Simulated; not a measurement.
The system is EuMg2Sb2.

```
Eu Sb Mg
1.0
     4.69500    0.00000    0.00000
    -2.34750    4.06599    0.00000
     0.00000    0.00000    7.72400
Eu Sb Mg
1 2 2
Direct
  0.00000 0.00000 0.00000
  0.33333 0.66667 0.25290
  0.66667 0.33333 0.74710
  0.66667 0.33333 0.36920
  0.33333 0.66667 0.63080
```

| Quantity | Value |
| --- | --- |
| Program | unnamed code |
| Task | relaxation of cell and atoms |
| Functional | LDA |
| Potentials or basis | built-in PAW |
| Cutoff | 420 eV (not typed: the program's choice for these potentials) |
| k mesh | 7 × 7 × 4 |
| Occupations | fermi-dirac, width 0.05 eV |
| Spin | collinear spin, ferromagnetic start |
| Starting moments | [7.0, 0.0, 0.0, 0.0, 0.0] μB |

At the start: volume 29.49 Å³/atom.

How do energy, volume and symmetry change on relaxing?

It ends after 6 steps and the volume is 27.30 Å³/atom (-7.4 %); space group P-3m1 (No. 164, to 0.05 Å); moment 6.99 μB per cell.

Step by step:
| step | energy change (eV) | largest force (eV/Å) | volume (Å³) |
| --- | --- | --- | --- |
| 1 | 0.0000 | 0.1501 | 147.45 |
| 2 | -0.1140 | 0.1075 | 135.21 |
| 3 | -0.1213 | 0.0371 | 136.58 |
| 4 | -0.1215 | 0.0104 | 136.57 |
| 5 | -0.1216 | 0.0001 | 136.51 |
| 6 | -0.1189 | 0.0002 | 136.51 |

Final structure:
```xyz
5
Lattice="4.6169 0.0000 0.0000 -2.3085 3.9984 0.0000 0.0000 0.0000 7.3947" Properties=species:S:1:pos:R:3 pbc="T T T"
Eu    0.0000    0.0000    0.0000
Sb    0.0000    2.6656    1.8115
Sb    2.3085    1.3328    5.5832
Mg    2.3085    1.3328    2.7085
Mg    0.0000    2.6656    4.6862
```

Caveat: the plane-wave basis is chosen anew once the cell has moved, so the energies of steps on either side of that aren't comparable; a cell with one magnetic atom can't hold antiferromagnetic order, which such compounds often take; without U or exact exchange the f levels are misplaced, which can close gaps and shift moments and volumes; the PAW data sets come from PBE, with cores solved anew for the run's functional, which leaves a small shift of forces and pressure.

The LDA cell relaxation behind this (5 atoms in its input) took 74 s of wall time on 2 threads of Arm Neoverse V2, with a peak memory of 0.6 GiB. Command: `dft run input.yaml --threads 2 --pin off --max-ram 5632MiB --backend cpu --events-out ev --progress --plain --runs-dir out`. The host was shared, so the time is rough. The program was a development build.
